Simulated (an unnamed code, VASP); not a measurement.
# InAs in two plane-wave programs, part 2 of 3

One calculation is typed for both programs; each brings its own data sets. How far apart do they land? The structure shown is the end of the unnamed-code relaxation below.

VASP 6.6.1 and the unnamed code.

So far: The structure; the unnamed code: relaxation, r2SCAN.

## Step 3: VASP: single point, r2SCAN

Level of this step: r2SCAN; plane waves and PAW (As, In_d) (VASP).

The same cell, functional, mesh and smearing now go to VASP, with its own data sets.

Lines of VASP's logs that name or quote its potential files are left out.

Contents of INCAR:

```
SYSTEM = InAs
PREC = Accurate
ENCUT = 550
EDIFF = 1E-06
NELM = 120
ISMEAR = 0
SIGMA = 0.01
LREAL = .FALSE.
ALGO = Normal
METAGGA = R2SCAN
LASPH = .TRUE.
NBANDS = 15
LORBIT = 11
LWAVE = .FALSE.
LCHARG = .FALSE.
ISIF = 2
ISYM = 2
GGA_COMPAT = .FALSE.
EFERMI = MIDGAP
LMIXTAU = .TRUE.
KPAR = 2
```

Contents of POSCAR:

```
InAs
1.0
    0.0306837764      3.0846078679      3.0207859401
    3.0846078679      0.0306837764      3.0207859401
    3.1152916442      3.1152916442     -0.0000000001
As In
1 1
Direct
    0.7515984435      0.7515984435      0.7483855556
    0.9984015565      0.9984015565      0.0016144444
```

Contents of KPOINTS:

```
Points of the shifted mesh
1728
Reciprocal
 0.0416666667  0.0416666667  0.0416666667 1
 0.0416666667  0.0416666667  0.1250000000 1
 0.0416666667  0.0416666667  0.2083333333 1
 0.0416666667  0.0416666667  0.2916666667 1
 0.0416666667  0.0416666667  0.3750000000 1
 0.0416666667  0.0416666667  0.4583333333 1
 0.0416666667  0.0416666667  0.5416666667 1
 0.0416666667  0.0416666667  0.6250000000 1
 0.0416666667  0.0416666667  0.7083333333 1
 0.0416666667  0.0416666667  0.7916666667 1
 0.0416666667  0.0416666667  0.8750000000 1
 0.0416666667  0.0416666667  0.9583333333 1
 0.0416666667  0.1250000000  0.0416666667 1
 0.0416666667  0.1250000000  0.1250000000 1
 0.0416666667  0.1250000000  0.2083333333 1
 0.0416666667  0.1250000000  0.2916666667 1
 0.0416666667  0.1250000000  0.3750000000 1
 0.0416666667  0.1250000000  0.4583333333 1
 0.0416666667  0.1250000000  0.5416666667 1
 0.0416666667  0.1250000000  0.6250000000 1
 0.0416666667  0.1250000000  0.7083333333 1
 0.0416666667  0.1250000000  0.7916666667 1
 0.0416666667  0.1250000000  0.8750000000 1
 0.0416666667  0.1250000000  0.9583333333 1
 0.0416666667  0.2083333333  0.0416666667 1
 0.0416666667  0.2083333333  0.1250000000 1
 0.0416666667  0.2083333333  0.2083333333 1
 0.0416666667  0.2083333333  0.2916666667 1
 0.0416666667  0.2083333333  0.3750000000 1
 0.0416666667  0.2083333333  0.4583333333 1
 0.0416666667  0.2083333333  0.5416666667 1
 0.0416666667  0.2083333333  0.6250000000 1
 0.0416666667  0.2083333333  0.7083333333 1
 0.0416666667  0.2083333333  0.7916666667 1
 0.0416666667  0.2083333333  0.8750000000 1
 0.0416666667  0.2083333333  0.9583333333 1
 0.0416666667  0.2916666667  0.0416666667 1
 0.0416666667  0.2916666667  0.1250000000 1
 0.0416666667  0.2916666667  0.2083333333 1
 0.0416666667  0.2916666667  0.2916666667 1
 0.0416666667  0.2916666667  0.3750000000 1
 0.0416666667  0.2916666667  0.4583333333 1
 0.0416666667  0.2916666667  0.5416666667 1
 0.0416666667  0.2916666667  0.6250000000 1
 0.0416666667  0.2916666667  0.7083333333 1
 0.0416666667  0.2916666667  0.7916666667 1
 0.0416666667  0.2916666667  0.8750000000 1
 0.0416666667  0.2916666667  0.9583333333 1
 0.0416666667  0.3750000000  0.0416666667 1
 0.0416666667  0.3750000000  0.1250000000 1
 0.0416666667  0.3750000000  0.2083333333 1
 0.0416666667  0.3750000000  0.2916666667 1
 0.0416666667  0.3750000000  0.3750000000 1
 0.0416666667  0.3750000000  0.4583333333 1
 0.0416666667  0.3750000000  0.5416666667 1
 0.0416666667  0.3750000000  0.6250000000 1
 0.0416666667  0.3750000000  0.7083333333 1
 0.0416666667  0.3750000000  0.7916666667 1
 0.0416666667  0.3750000000  0.8750000000 1
 0.0416666667  0.3750000000  0.9583333333 1
 0.0416666667  0.4583333333  0.0416666667 1
 0.0416666667  0.4583333333  0.1250000000 1
 0.0416666667  0.4583333333  0.2083333333 1
 0.0416666667  0.4583333333  0.2916666667 1
 0.0416666667  0.4583333333  0.3750000000 1
 0.0416666667  0.4583333333  0.4583333333 1
 0.0416666667  0.4583333333  0.5416666667 1
 0.0416666667  0.4583333333  0.6250000000 1
 0.0416666667  0.4583333333  0.7083333333 1
 0.0416666667  0.4583333333  0.7916666667 1
 0.0416666667  0.4583333333  0.8750000000 1
 0.0416666667  0.4583333333  0.9583333333 1
 0.0416666667  0.5416666667  0.0416666667 1
 0.0416666667  0.5416666667  0.1250000000 1
 0.0416666667  0.5416666667  0.2083333333 1
 0.0416666667  0.5416666667  0.2916666667 1
 0.0416666667  0.5416666667  0.3750000000 1
 0.0416666667  0.5416666667  0.4583333333 1
 0.0416666667  0.5416666667  0.5416666667 1
 0.0416666667  0.5416666667  0.6250000000 1
 0.0416666667  0.5416666667  0.7083333333 1
 0.0416666667  0.5416666667  0.7916666667 1
 0.0416666667  0.5416666667  0.8750000000 1
 0.0416666667  0.5416666667  0.9583333333 1
 0.0416666667  0.6250000000  0.0416666667 1
 0.0416666667  0.6250000000  0.1250000000 1
 0.0416666667  0.6250000000  0.2083333333 1
 0.0416666667  0.6250000000  0.2916666667 1
 0.0416666667  0.6250000000  0.3750000000 1
 0.0416666667  0.6250000000  0.4583333333 1
 0.0416666667  0.6250000000  0.5416666667 1
 0.0416666667  0.6250000000  0.6250000000 1
 0.0416666667  0.6250000000  0.7083333333 1
 0.0416666667  0.6250000000  0.7916666667 1
 0.0416666667  0.6250000000  0.8750000000 1
 0.0416666667  0.6250000000  0.9583333333 1
 0.0416666667  0.7083333333  0.0416666667 1
 0.0416666667  0.7083333333  0.1250000000 1
 0.0416666667  0.7083333333  0.2083333333 1
 0.0416666667  0.7083333333  0.2916666667 1
 0.0416666667  0.7083333333  0.3750000000 1
 0.0416666667  0.7083333333  0.4583333333 1
 0.0416666667  0.7083333333  0.5416666667 1
 0.0416666667  0.7083333333  0.6250000000 1
 0.0416666667  0.7083333333  0.7083333333 1
 0.0416666667  0.7083333333  0.7916666667 1
 0.0416666667  0.7083333333  0.8750000000 1
 0.0416666667  0.7083333333  0.9583333333 1
 0.0416666667  0.7916666667  0.0416666667 1
 0.0416666667  0.7916666667  0.1250000000 1
 0.0416666667  0.7916666667  0.2083333333 1
 0.0416666667  0.7916666667  0.2916666667 1
[... 1390 lines left out ...]
 0.8750000000  0.4583333333  0.1250000000 1
 0.8750000000  0.4583333333  0.2083333333 1
 0.8750000000  0.4583333333  0.2916666667 1
 0.8750000000  0.4583333333  0.3750000000 1
 0.8750000000  0.4583333333  0.4583333333 1
 0.8750000000  0.4583333333  0.5416666667 1
 0.8750000000  0.4583333333  0.6250000000 1
 0.8750000000  0.4583333333  0.7083333333 1
 0.8750000000  0.4583333333  0.7916666667 1
 0.8750000000  0.4583333333  0.8750000000 1
 0.8750000000  0.4583333333  0.9583333333 1
 0.8750000000  0.5416666667  0.0416666667 1
 0.8750000000  0.5416666667  0.1250000000 1
 0.8750000000  0.5416666667  0.2083333333 1
 0.8750000000  0.5416666667  0.2916666667 1
 0.8750000000  0.5416666667  0.3750000000 1
 0.8750000000  0.5416666667  0.4583333333 1
 0.8750000000  0.5416666667  0.5416666667 1
 0.8750000000  0.5416666667  0.6250000000 1
 0.8750000000  0.5416666667  0.7083333333 1
 0.8750000000  0.5416666667  0.7916666667 1
 0.8750000000  0.5416666667  0.8750000000 1
 0.8750000000  0.5416666667  0.9583333333 1
 0.8750000000  0.6250000000  0.0416666667 1
 0.8750000000  0.6250000000  0.1250000000 1
 0.8750000000  0.6250000000  0.2083333333 1
 0.8750000000  0.6250000000  0.2916666667 1
 0.8750000000  0.6250000000  0.3750000000 1
 0.8750000000  0.6250000000  0.4583333333 1
 0.8750000000  0.6250000000  0.5416666667 1
 0.8750000000  0.6250000000  0.6250000000 1
 0.8750000000  0.6250000000  0.7083333333 1
 0.8750000000  0.6250000000  0.7916666667 1
 0.8750000000  0.6250000000  0.8750000000 1
 0.8750000000  0.6250000000  0.9583333333 1
 0.8750000000  0.7083333333  0.0416666667 1
 0.8750000000  0.7083333333  0.1250000000 1
 0.8750000000  0.7083333333  0.2083333333 1
 0.8750000000  0.7083333333  0.2916666667 1
 0.8750000000  0.7083333333  0.3750000000 1
 0.8750000000  0.7083333333  0.4583333333 1
 0.8750000000  0.7083333333  0.5416666667 1
 0.8750000000  0.7083333333  0.6250000000 1
 0.8750000000  0.7083333333  0.7083333333 1
 0.8750000000  0.7083333333  0.7916666667 1
 0.8750000000  0.7083333333  0.8750000000 1
 0.8750000000  0.7083333333  0.9583333333 1
 0.8750000000  0.7916666667  0.0416666667 1
 0.8750000000  0.7916666667  0.1250000000 1
 0.8750000000  0.7916666667  0.2083333333 1
 0.8750000000  0.7916666667  0.2916666667 1
 0.8750000000  0.7916666667  0.3750000000 1
 0.8750000000  0.7916666667  0.4583333333 1
 0.8750000000  0.7916666667  0.5416666667 1
 0.8750000000  0.7916666667  0.6250000000 1
 0.8750000000  0.7916666667  0.7083333333 1
 0.8750000000  0.7916666667  0.7916666667 1
 0.8750000000  0.7916666667  0.8750000000 1
 0.8750000000  0.7916666667  0.9583333333 1
 0.8750000000  0.8750000000  0.0416666667 1
 0.8750000000  0.8750000000  0.1250000000 1
 0.8750000000  0.8750000000  0.2083333333 1
 0.8750000000  0.8750000000  0.2916666667 1
 0.8750000000  0.8750000000  0.3750000000 1
 0.8750000000  0.8750000000  0.4583333333 1
 0.8750000000  0.8750000000  0.5416666667 1
 0.8750000000  0.8750000000  0.6250000000 1
 0.8750000000  0.8750000000  0.7083333333 1
 0.8750000000  0.8750000000  0.7916666667 1
 0.8750000000  0.8750000000  0.8750000000 1
 0.8750000000  0.8750000000  0.9583333333 1
 0.8750000000  0.9583333333  0.0416666667 1
 0.8750000000  0.9583333333  0.1250000000 1
 0.8750000000  0.9583333333  0.2083333333 1
 0.8750000000  0.9583333333  0.2916666667 1
 0.8750000000  0.9583333333  0.3750000000 1
 0.8750000000  0.9583333333  0.4583333333 1
 0.8750000000  0.9583333333  0.5416666667 1
 0.8750000000  0.9583333333  0.6250000000 1
 0.8750000000  0.9583333333  0.7083333333 1
 0.8750000000  0.9583333333  0.7916666667 1
 0.8750000000  0.9583333333  0.8750000000 1
 0.8750000000  0.9583333333  0.9583333333 1
 0.9583333333  0.0416666667  0.0416666667 1
 0.9583333333  0.0416666667  0.1250000000 1
 0.9583333333  0.0416666667  0.2083333333 1
 0.9583333333  0.0416666667  0.2916666667 1
 0.9583333333  0.0416666667  0.3750000000 1
 0.9583333333  0.0416666667  0.4583333333 1
 0.9583333333  0.0416666667  0.5416666667 1
 0.9583333333  0.0416666667  0.6250000000 1
 0.9583333333  0.0416666667  0.7083333333 1
 0.9583333333  0.0416666667  0.7916666667 1
 0.9583333333  0.0416666667  0.8750000000 1
 0.9583333333  0.0416666667  0.9583333333 1
 0.9583333333  0.1250000000  0.0416666667 1
 0.9583333333  0.1250000000  0.1250000000 1
 0.9583333333  0.1250000000  0.2083333333 1
 0.9583333333  0.1250000000  0.2916666667 1
 0.9583333333  0.1250000000  0.3750000000 1
 0.9583333333  0.1250000000  0.4583333333 1
 0.9583333333  0.1250000000  0.5416666667 1
 0.9583333333  0.1250000000  0.6250000000 1
 0.9583333333  0.1250000000  0.7083333333 1
 0.9583333333  0.1250000000  0.7916666667 1
 0.9583333333  0.1250000000  0.8750000000 1
 0.9583333333  0.1250000000  0.9583333333 1
 0.9583333333  0.2083333333  0.0416666667 1
 0.9583333333  0.2083333333  0.1250000000 1
 0.9583333333  0.2083333333  0.2083333333 1
 0.9583333333  0.2083333333  0.2916666667 1
 0.9583333333  0.2083333333  0.3750000000 1
 0.9583333333  0.2083333333  0.4583333333 1
 0.9583333333  0.2083333333  0.5416666667 1
 0.9583333333  0.2083333333  0.6250000000 1
 0.9583333333  0.2083333333  0.7083333333 1
 0.9583333333  0.2083333333  0.7916666667 1
 0.9583333333  0.2083333333  0.8750000000 1
 0.9583333333  0.2083333333  0.9583333333 1
 0.9583333333  0.2916666667  0.0416666667 1
 0.9583333333  0.2916666667  0.1250000000 1
 0.9583333333  0.2916666667  0.2083333333 1
 0.9583333333  0.2916666667  0.2916666667 1
 0.9583333333  0.2916666667  0.3750000000 1
 0.9583333333  0.2916666667  0.4583333333 1
 0.9583333333  0.2916666667  0.5416666667 1
 0.9583333333  0.2916666667  0.6250000000 1
 0.9583333333  0.2916666667  0.7083333333 1
 0.9583333333  0.2916666667  0.7916666667 1
 0.9583333333  0.2916666667  0.8750000000 1
 0.9583333333  0.2916666667  0.9583333333 1
 0.9583333333  0.3750000000  0.0416666667 1
 0.9583333333  0.3750000000  0.1250000000 1
 0.9583333333  0.3750000000  0.2083333333 1
 0.9583333333  0.3750000000  0.2916666667 1
 0.9583333333  0.3750000000  0.3750000000 1
 0.9583333333  0.3750000000  0.4583333333 1
 0.9583333333  0.3750000000  0.5416666667 1
 0.9583333333  0.3750000000  0.6250000000 1
 0.9583333333  0.3750000000  0.7083333333 1
 0.9583333333  0.3750000000  0.7916666667 1
 0.9583333333  0.3750000000  0.8750000000 1
 0.9583333333  0.3750000000  0.9583333333 1
 0.9583333333  0.4583333333  0.0416666667 1
 0.9583333333  0.4583333333  0.1250000000 1
 0.9583333333  0.4583333333  0.2083333333 1
 0.9583333333  0.4583333333  0.2916666667 1
 0.9583333333  0.4583333333  0.3750000000 1
 0.9583333333  0.4583333333  0.4583333333 1
 0.9583333333  0.4583333333  0.5416666667 1
 0.9583333333  0.4583333333  0.6250000000 1
 0.9583333333  0.4583333333  0.7083333333 1
 0.9583333333  0.4583333333  0.7916666667 1
 0.9583333333  0.4583333333  0.8750000000 1
 0.9583333333  0.4583333333  0.9583333333 1
 0.9583333333  0.5416666667  0.0416666667 1
 0.9583333333  0.5416666667  0.1250000000 1
 0.9583333333  0.5416666667  0.2083333333 1
 0.9583333333  0.5416666667  0.2916666667 1
 0.9583333333  0.5416666667  0.3750000000 1
 0.9583333333  0.5416666667  0.4583333333 1
 0.9583333333  0.5416666667  0.5416666667 1
 0.9583333333  0.5416666667  0.6250000000 1
 0.9583333333  0.5416666667  0.7083333333 1
 0.9583333333  0.5416666667  0.7916666667 1
 0.9583333333  0.5416666667  0.8750000000 1
 0.9583333333  0.5416666667  0.9583333333 1
 0.9583333333  0.6250000000  0.0416666667 1
 0.9583333333  0.6250000000  0.1250000000 1
 0.9583333333  0.6250000000  0.2083333333 1
 0.9583333333  0.6250000000  0.2916666667 1
 0.9583333333  0.6250000000  0.3750000000 1
 0.9583333333  0.6250000000  0.4583333333 1
 0.9583333333  0.6250000000  0.5416666667 1
 0.9583333333  0.6250000000  0.6250000000 1
 0.9583333333  0.6250000000  0.7083333333 1
 0.9583333333  0.6250000000  0.7916666667 1
 0.9583333333  0.6250000000  0.8750000000 1
 0.9583333333  0.6250000000  0.9583333333 1
 0.9583333333  0.7083333333  0.0416666667 1
 0.9583333333  0.7083333333  0.1250000000 1
 0.9583333333  0.7083333333  0.2083333333 1
 0.9583333333  0.7083333333  0.2916666667 1
 0.9583333333  0.7083333333  0.3750000000 1
 0.9583333333  0.7083333333  0.4583333333 1
 0.9583333333  0.7083333333  0.5416666667 1
 0.9583333333  0.7083333333  0.6250000000 1
 0.9583333333  0.7083333333  0.7083333333 1
 0.9583333333  0.7083333333  0.7916666667 1
 0.9583333333  0.7083333333  0.8750000000 1
 0.9583333333  0.7083333333  0.9583333333 1
 0.9583333333  0.7916666667  0.0416666667 1
 0.9583333333  0.7916666667  0.1250000000 1
 0.9583333333  0.7916666667  0.2083333333 1
 0.9583333333  0.7916666667  0.2916666667 1
 0.9583333333  0.7916666667  0.3750000000 1
 0.9583333333  0.7916666667  0.4583333333 1
 0.9583333333  0.7916666667  0.5416666667 1
 0.9583333333  0.7916666667  0.6250000000 1
 0.9583333333  0.7916666667  0.7083333333 1
 0.9583333333  0.7916666667  0.7916666667 1
 0.9583333333  0.7916666667  0.8750000000 1
 0.9583333333  0.7916666667  0.9583333333 1
 0.9583333333  0.8750000000  0.0416666667 1
 0.9583333333  0.8750000000  0.1250000000 1
 0.9583333333  0.8750000000  0.2083333333 1
 0.9583333333  0.8750000000  0.2916666667 1
 0.9583333333  0.8750000000  0.3750000000 1
 0.9583333333  0.8750000000  0.4583333333 1
 0.9583333333  0.8750000000  0.5416666667 1
 0.9583333333  0.8750000000  0.6250000000 1
 0.9583333333  0.8750000000  0.7083333333 1
 0.9583333333  0.8750000000  0.7916666667 1
 0.9583333333  0.8750000000  0.8750000000 1
 0.9583333333  0.8750000000  0.9583333333 1
 0.9583333333  0.9583333333  0.0416666667 1
 0.9583333333  0.9583333333  0.1250000000 1
 0.9583333333  0.9583333333  0.2083333333 1
 0.9583333333  0.9583333333  0.2916666667 1
 0.9583333333  0.9583333333  0.3750000000 1
 0.9583333333  0.9583333333  0.4583333333 1
 0.9583333333  0.9583333333  0.5416666667 1
 0.9583333333  0.9583333333  0.6250000000 1
 0.9583333333  0.9583333333  0.7083333333 1
 0.9583333333  0.9583333333  0.7916666667 1
 0.9583333333  0.9583333333  0.8750000000 1
 0.9583333333  0.9583333333  0.9583333333 1
```

Potentials, in the order of the species: As and In_d (PBE family, release 64).

Command:

```console
$ mpirun -np 2 vasp_std
```

The program printed:

```text
[banner, memory and clock lines left out]
running    2 mpi-ranks, on    1 nodes
 distrk:  each k-point on    1 cores,    2 groups
 distr:  one band on    1 cores,    1 groups

 POSCAR found type information on POSCAR AsIn
 POSCAR found :  2 types and       2 ions
|                                                                             |
|               ----> ADVICE to this user running VASP <----                  |
|                                                                             |
|     You enforced a specific xc type in the INCAR file but a different       |
|     [... a line on the potential file left out ...]
|     I HOPE YOU KNOW WHAT YOU ARE DOING!                                     |
|                                                                             |

 LDA part: xc-table for (None), standard interpolation
 POSCAR, INCAR and KPOINTS ok, starting setup
 FFT: planning ... GRIDC
 FFT: planning ... GRID_SOFT
 FFT: planning ... GRID
 WAVECAR not read
 entering main loop
       N       E                     dE             d eps       ncg     rms          rms(c)
DAV:   1     0.856692088412E+02    0.85669E+02   -0.88080E+03 51960   0.136E+03
DAV:   2    -0.330786886900E+02   -0.11875E+03   -0.11431E+03 56040   0.317E+02
DAV:   3    -0.412323946486E+02   -0.81537E+01   -0.81019E+01 66666   0.835E+01
DAV:   4    -0.414524293357E+02   -0.22003E+00   -0.21996E+00 65406   0.150E+01
DAV:   5    -0.414624816116E+02   -0.10052E-01   -0.10052E-01 78902   0.266E+00    0.582E+00
DAV:   6    -0.380235470408E+02    0.34389E+01   -0.20030E+00 63873   0.317E+01    0.302E+00
DAV:   7    -0.380035104921E+02    0.20037E-01   -0.62685E-01 55368   0.109E+01    0.146E+00
DAV:   8    -0.380115341547E+02   -0.80237E-02   -0.37961E-01 51931   0.703E+00    0.108E+00
DAV:   9    -0.380025252895E+02    0.90089E-02   -0.21579E-02 68682   0.160E+00    0.853E-01
DAV:  10    -0.380420965290E+02   -0.39571E-01   -0.34197E-02 57354   0.213E+00    0.391E-01
DAV:  11    -0.380578830048E+02   -0.15786E-01   -0.18429E-02 55109   0.136E+00    0.263E-01
DAV:  12    -0.380563140704E+02    0.15689E-02   -0.28509E-03 52785   0.611E-01    0.230E-01
DAV:  13    -0.380555368218E+02    0.77725E-03   -0.18081E-03 56971   0.566E-01    0.776E-02
DAV:  14    -0.380572299841E+02   -0.16932E-02   -0.95930E-04 55158   0.283E-01    0.312E-02
DAV:  15    -0.380575449109E+02   -0.31493E-03   -0.13565E-04 68549   0.120E-01    0.243E-02
DAV:  16    -0.380575042984E+02    0.40613E-04   -0.13855E-05 66626   0.340E-02    0.180E-02
DAV:  17    -0.380575588802E+02   -0.54582E-04   -0.35369E-05 52855   0.821E-02    0.113E-02
DAV:  18    -0.380575831906E+02   -0.24310E-04   -0.35429E-05 54407   0.494E-02    0.174E-03
DAV:  19    -0.380575827783E+02    0.41229E-06   -0.38330E-06 73666   0.139E-02
   1 F= -.38057583E+02 E0= -.38057583E+02  d E =0.000000E+00
```

(Part 2 of 3 ends here.)

[Lines on the potential files, build, host, timing and source positions are cut from VASP's logs without a mark.]

[Logs are printed without paths, hosts, clocks, repeated set-up lines and the standing remarks that a program may print on its own settings, such as how far it seeks lower states.]

[Hosts, paths, dates, database ids (printed as entryN), source tags and the programs' standing remarks are cut or masked in the printed files.]

[VASP runs that did not converge can be left out without a line of their own.]
